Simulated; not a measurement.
# Ta2O5 (P2/m): a series of runs

The runs below take Ta2O5 through single point, with PBE.

All numbers are computed with an electronic-structure code; they aren't measurements. Logs are shortened: lines on timing, memory, paths and dates and some standing lists are left out, and cuts for length are marked.

**1. The structure**

It takes space group P2/m (No. 10, monoclinic). Conventional cell: a = 3.841 Å, b = 3.863 Å, c = 6.778 Å, α = 90.00°, β = 105.57°, γ = 90.00°. Ta (site symmetry m) is surrounded by 5 O at 1.90 to 2.00 Å. Around O (site symmetry 2/m) lie 2 Ta at 1.90 Å. Around O (site symmetry m) lie 3 Ta at 1.98 to 2.21 Å. O (site symmetry m) has 2 Ta at 1.93 Å as nearest neighbours.

The cell comes from a database or a generator and needn't be the stable form of this composition.

**2. Single point, PBE**

input.yaml

```yaml
crystal:
  lattice:
    - [3.8414080139, 0.0, 0.0]
    - [0.0, 3.86271575, 0.0]
    - [-1.8189421445, 0.0, 6.5289594201]
  atoms:
    - { symbol: Ta, position: [0.35046927, 0.0, 0.20868547] }
    - { symbol: Ta, position: [0.64953073, 0.0, 0.79131453] }
    - { symbol: O, position: [0.5, 0.0, 0.5] }
    - { symbol: O, position: [0.81023943, 0.0, 0.12937875] }
    - { symbol: O, position: [0.18976057, 0.0, 0.87062125] }
    - { symbol: O, position: [0.3378757, 0.5, 0.20167071] }
    - { symbol: O, position: [0.6621243, 0.5, 0.79832929] }
hamiltonian:
  xc: pbe
  pseudopotentials: { kind: paw }
kpoints:
  mp_grid: { grid: [7, 7, 4] }
scf:
  occupations: { method: fermi_dirac, width: 0.05 }
basis:
  ecutwfc: "250 eV"
output:
  forces: true
  stress: true
  eigenvalues: true
  write_density: true
  write_potential: true
  elf: true
  volumetric_format: npy
```

Potentials or basis: built-in PAW.

On the command line:

```bash
> dft run input.yaml --threads 4 --pin off --max-ram 11264MiB --backend cpu --events-out ev --progress --plain --runs-dir out
```

Output:

```text
Warning: basis.ecutwfc = 250 eV is below the records' recommended 420 eV, and the density's cutoff is lower with it unless basis.ecutrho_ratio is high enough to keep the records' density cutoff: compare with a run at a higher cutoff
Warning: RAYON_NUM_THREADS=4 ignored (pool sized by the plan → 4); use --threads N
Engine: dft, aarch64-unknown-linux-gnu
Pseudopotentials: kind: paw
Pseudopotential: Ta, paw, valence charge 13, recommended cutoff 420 eV (normal), Ta.paw
Pseudopotential: O, paw, valence charge 6, recommended cutoff 420 eV (normal), O.paw
Functional definition: PBE
  parameter kappa = 0.804
  parameter beta = 0.06672455060314922
  exchange = pbe_x(kappa = kappa, mu = beta*pi^2/3)
  correlation = pbe_c(beta = beta)
Crystal: 7 atoms, lattice volume = 96.878 Å³
Basis set: ecut = 250 eV, 835 PW (Γ), exchange–correlation on 40×40×72 points (8 copies of the dense FFT grid, shifted against one another)
Bands: 35, of which v1, the nominal top of the filled ones, is band 28 counted from 1 (27 counted from 0)
Symmetry: 4 space group operations
Space group: P2/m (ITA 10), of the structure as read, at distance tolerance 4.6e-5 Å
k-points: 60 of 196
Non-local potential: Ta, projectors of the file, l = 0: 3, l = 1: 2, l = 2: 2, l = 3: 1
Non-local potential: O, projectors of the file, l = 0: 2, l = 1: 2, l = 2: 1
PAW form: soft (Blöchl's): semilocal exchange-correlation on the pseudo side does not see the compensation charge
PAW one-centre angular grid: Ta, 590 points (default); XC on 64 Gauss nodes
PAW one-centre angular grid: O, 110 points (default); XC on 64 Gauss nodes
Initial density: superposition of atomic densities (neutral atoms: chi_scale 0, normalization atom), corrected by the library's trained network
Initial wavefunctions: pseudopotential atomic-orbital guess
Functional: x = pbe(κ = 0.804, μ = 0.2195149727645171), c = pbe(β = 0.06672455060314922)
SCF iter   1: F=—  HF=-22700.314438 eV  |F-HF|=—  |Δ(HF+E_count)|=         —  Δρ=5.53e-2  dr2=1.09e0  ethr=1.77e-3  ⟨swp⟩=5.3  Hψ=8748  notcnv=0  defer=11
preconditioner: auto → Resta (q_TF=auto, 2.490 Å⁻¹)  ε∞=5.4  [insulator: Δε(μ)=2.030 eV  Ē_g=11.354 eV  σ=0.050 eV  W_gap=1.00  n_scr=26 (ndim 8)  ℏωp=23.9 eV  f_vac=0.158  D(μ)=0.00/eV (n_scr^D=0)  ε∞_Penn≈5.4]
SCF iter   2: F=—  HF=-22700.081204 eV  |F-HF|=—  |Δ(HF+E_count)|=   2.33e-1  Δρ=1.90e-2  dr2=1.57e-1  ethr=1.77e-3  ⟨swp⟩=2.0  Hψ=3958  notcnv=0  defer=84
SCF iter   3: F=—  HF=-22700.079554 eV  |F-HF|=—  |Δ(HF+E_count)|=   1.65e-3  Δρ=1.05e-2  dr2=2.33e-2  ethr=2.81e-4  ⟨swp⟩=2.0  Hψ=3191  notcnv=0  defer=84
SCF iter   4: F=—  HF=-22700.087718 eV  |F-HF|=—  |Δ(HF+E_count)|=   8.16e-3  Δρ=1.56e-3  dr2=1.45e-3  ethr=4.15e-5  ⟨swp⟩=2.0  Hψ=3234  notcnv=0  defer=84
SCF iter   5: F=—  HF=-22700.087561 eV  |F-HF|=—  |Δ(HF+E_count)|=   1.57e-4  Δρ=4.02e-4  dr2=8.82e-5  ethr=2.59e-6  ⟨swp⟩=2.0  Hψ=3200  notcnv=0  defer=84
SCF iter   6: F=—  HF=-22700.084121 eV  |F-HF|=—  |Δ(HF+E_count)|=   3.44e-3  Δρ=1.20e-4  dr2=6.05e-6  ethr=1.58e-7  ⟨swp⟩=2.0  Hψ=3771  notcnv=0  defer=84
SCF iter   7: F=—  HF=-22700.084122 eV  |F-HF|=—  |Δ(HF+E_count)|=   1.18e-6  Δρ=4.85e-5  dr2=1.72e-6  ethr=1.08e-8  ⟨swp⟩=2.0  Hψ=3129  notcnv=0  defer=84
SCF iter   8: F=—  HF=-22700.084122 eV  |F-HF|=—  |Δ(HF+E_count)|=   2.60e-7  Δρ=2.24e-5  dr2=4.52e-7  ethr=3.06e-9  ⟨swp⟩=2.0  Hψ=3141  notcnv=0  defer=84
SCF iter   9: F=-22700.084122 eV  HF=-22700.084122 eV  |F-HF|=9.51e-9  |Δ(HF+E_count)|=   1.62e-8  Δρ=7.68e-6  dr2=6.79e-8  ethr=1.79e-10  ⟨swp⟩=11.6  Hψ=13884  notcnv=0
SCF 1 converged in 9 iterations: F = -22700.084122 eV  dr2 = 6.79e-8
SCF converged after 9 iterations
Free energy (F): -22700.084122 eV
Harris-Foulkes:  -22700.084122 eV  (|F-HF|=9.51e-9)
Internal energy: -22700.084122 eV  (E = F + TS)
E sigma→0 (E₀):  -22700.084122 eV
Fermi energy:    8.220061 eV
--- Per-component energies (eV) ---
  E_band       = -550.422002
  E_kinetic    = 1636.617050
  E_local      = -4405.575740  (includes V_loc(G=0)·N_el)
  E_nonlocal   = 234.326425
  E_hartree    = 1632.850447
  E_xc         = -813.629337
  E_vxc        = -888.573614  (∫ρ·V_xc dr)
  E_paw        = -17572.709994  (= ΣΔE_a)
  E_vpaw       = -392.989065  (= ΣTr[D̂ρ^β])
  E_aug_tail   = 0.068497  (compensation charges beyond the density's cutoff)
  E_ewald      = -3412.031471
  E_smearing   = -0.000000  (= −TS)
  E_closure    = 0.000000  (closes the sum)
  Σ components = -22700.084122   (vs F -22700.084122, Δ=0.00e0)
--- Forces (eV/Å), atoms counted from 1 ---
  atom   1  Ta     0.00506383    -0.00000000    -0.15726807
  atom   2  Ta    -0.00506383     0.00000000     0.15726807
  atom   3  O      0.00000000     0.00000000     0.00000000
  atom   4  O      0.01919420     0.00000000     0.05952013
  atom   5  O     -0.01919420    -0.00000000    -0.05952013
  atom   6  O      0.01753823    -0.00000000    -0.01459116
  atom   7  O     -0.01753823     0.00000000     0.01459116
  max |Σ_I F_I| component: 6.94e-18 eV/Å
--- Stress (GPa, compression-positive) ---
        3.225494       0.000000       0.096711
        0.000000       4.207021       0.000000
        0.096711       0.000000       3.683302
  P = ⅓ Tr σ = 3.7053 GPa (37.053 kbar)
--- Band table (eV; the first three rows and the last of 60) ---
  k-point 0: bands = ["-60.7197", "-60.7115", "-27.4835", "-27.2879", "-27.2344", "-27.2264", "-27.1105", "-27.0870", "-11.6715", "-10.9035", "-10.2764", "-10.2207", "-10.2041", "2.0608", "2.1090", "2.2288", "3.9980", "4.0015", "4.6179", "4.7073", "5.1107", "5.4980", "5.6274", "6.1211", "6.1880", "6.3342", "6.4626", "6.5271", "9.4345", "9.8200", "9.9613", "11.5154", "11.5876", "12.3515", "13.0341"]
  k-point 1: bands = ["-60.7195", "-60.7117", "-27.4528", "-27.2900", "-27.2663", "-27.2285", "-27.1104", "-27.0894", "-11.5893", "-10.9087", "-10.3973", "-10.2583", "-10.1275", "1.3707", "2.1020", "2.9922", "4.0526", "4.2248", "4.5149", "4.5863", "5.0039", "5.5268", "5.7104", "6.1672", "6.2257", "6.2360", "6.3839", "6.4637", "9.4121", "9.8405", "9.9602", "11.4260", "11.6715", "12.8227", "12.9943"]
  k-point 2: bands = ["-60.7193", "-60.7120", "-27.4042", "-27.3243", "-27.2940", "-27.2284", "-27.1100", "-27.0937", "-11.4947", "-10.9180", "-10.5167", "-10.2575", "-10.1070", "1.1156", "2.0159", "3.4859", "4.1048", "4.2051", "4.4759", "4.6183", "4.6723", "5.5324", "5.8573", "5.9712", "6.1755", "6.2590", "6.2978", "6.3530", "9.3881", "9.8612", "9.9532", "11.3199", "11.7397", "12.8989", "12.9467"]
  k-point 59: bands = ["-60.7151", "-60.7128", "-27.4746", "-27.4234", "-27.3052", "-27.2447", "-27.2274", "-27.2181", "-10.7283", "-10.2214", "-10.0108", "-8.8941", "-8.8505", "0.9862", "1.5680", "1.6577", "1.8810", "2.1703", "2.1875", "2.4631", "2.7909", "3.3311", "4.5286", "4.6931", "4.8406", "6.3036", "6.8905", "6.9647", "10.4010", "12.0632", "12.6270", "13.0465", "13.5259", "13.7443", "14.4674"]
```

Wall time 1.9 s (4 threads of Arm Neoverse V2, shared host); peak memory 0.38 GiB.

Results:

| Item | Value |
| --- | --- |
| Free energy | -22700.0841 eV |
| Pressure | 3.7 GPa |
| Largest force | 0.157 eV/Å |
| Band gap on the k mesh | 2.42 eV, indirect (least direct gap 2.91 eV) |

Forces on the atoms (eV/Å):
```
Ta   0.005  0.000 -0.157
Ta  -0.005  0.000  0.157
O    0.000  0.000  0.000
O    0.019  0.000  0.060
O   -0.019  0.000 -0.060
O    0.018  0.000 -0.015
O   -0.018  0.000  0.015
```

Stress tensor (GPa, compression positive):
```
3.23 0.00 0.10
0.00 4.21 0.00
0.10 0.00 3.68
```

Levels at points of the mesh, in eV from the valence-band top:
```csv
k point,band 24,band 25,band 26,band 27,band 28,band 29,band 30,band 31,band 32,band 33
"(0.00, 0.00, 0.00)",-0.85,-0.78,-0.63,-0.50,-0.44,2.47,2.85,2.99,4.55,4.62
"(0.00, 0.00, -0.50)",-1.00,-0.79,-0.71,-0.67,-0.61,2.42,2.89,2.99,4.35,4.77
```

Caveat: odd divisions of the mesh miss points on the zone boundary, where band edges often lie, so the gap on the mesh can be too wide; the pressure holds a Pulay correction of +67.5 GPa for the finite cutoff; spin-orbit coupling is left out, which moves the levels of the heavy elements; the cutoff lies under the one recommended for these potentials. A k mesh can miss the band edges.

**3. Single point, PBE**

input.yaml, as its differences from that of step 2:

```diff
@@ -17,7 +17,5 @@
 kpoints:
-  mp_grid: { grid: [7, 7, 4] }
+  mp_grid: { grid: [13, 12, 7] }
 scf:
   occupations: { method: fermi_dirac, width: 0.05 }
-basis:
-  ecutwfc: "250 eV"
 output:
```

Potentials or basis: built-in PAW.

On the command line:

```bash
> dft run input.yaml --threads 4 --pin off --max-ram 11264MiB --backend cpu --events-out ev --progress --plain --runs-dir out
```

It took 18 s on 4 threads of Arm Neoverse V2, shared host; peak memory 0.94 GiB.

It converged, with:

```yaml
Free_energy: -22709.1785 eV
Pressure: 4.2 GPa
Largest_force: 0.069 eV/Å
Band_gap_on_the_k_mesh: 2.28 eV, indirect (least direct gap 2.92 eV)
```

Forces on the atoms (eV/Å):
```
Ta   0.019  0.000 -0.025
Ta  -0.019  0.000  0.025
O    0.000  0.000  0.000
O    0.006  0.000  0.069
O   -0.006  0.000 -0.069
O    0.007  0.000  0.033
O   -0.007  0.000 -0.033
```

Stress tensor (GPa, compression positive):
```
3.85 0.00 0.00
0.00 4.61 0.00
0.00 0.00 4.04
```

Levels at points of the mesh, in eV from the valence-band top:
| k point | band 25 | band 26 | band 27 | band 28 | band 29 | band 30 | band 31 | band 32 |
| --- | --- | --- | --- | --- | --- | --- | --- | --- |
| (0.00, 0.00, 0.00) | -0.92 | -0.81 | -0.62 | -0.60 | 2.32 | 2.70 | 2.86 | 4.38 |
| (0.00, -0.50, 0.00) | -2.37 | -1.82 | -1.64 | -0.31 | 4.39 | 5.51 | 5.70 | 5.77 |

Caveat: odd divisions of the mesh miss points on the zone boundary, where band edges often lie, so the gap on the mesh can be too wide; the pressure holds a Pulay correction of +0.6 GPa for the finite cutoff; spin-orbit coupling is left out, which moves the levels of the heavy elements.
